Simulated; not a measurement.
CuCl2, 3 atoms in the cell. The typed cell holds 3 atoms: a = 7.565 Å, b = 7.565 Å, c = 7.565 Å, α = 145.32°, β = 145.32°, γ = 49.86°. The cell comes from a database or a generator and needn't be the stable form of this composition. The cell isn't the ideal one: atoms moved at random, drawn with an rms of 0.05 Å.

| Item | Value |
| --- | --- |
| Program | unnamed code |
| Task | single point |
| Functional | PBEsol |
| Potentials or basis | built-in PAW |
| Cutoff | 420 eV (not typed: the program's choice for these potentials) |
| k mesh | 8 × 8 × 8 |
| Occupations | fermi-dirac, width 0.05 eV |
| Spin | no spin polarisation |

Potentials or basis: built-in PAW.

Launch:

```sh
$ dft run input.yaml --threads 2 --pin off --max-ram 5632MiB --backend cpu --events-out ev --progress --plain --runs-dir out
```

Hardware: 2 threads of Arm Neoverse V1, on a shared host.

**Question.** Estimate the wall time of this run.

**Answer.** Wall time 33 s on 2 threads of Arm Neoverse V1, on a shared host, peak memory 0.82 GiB. Counts: scf iterations 7, plane waves 2759, k points 260, bands 21.
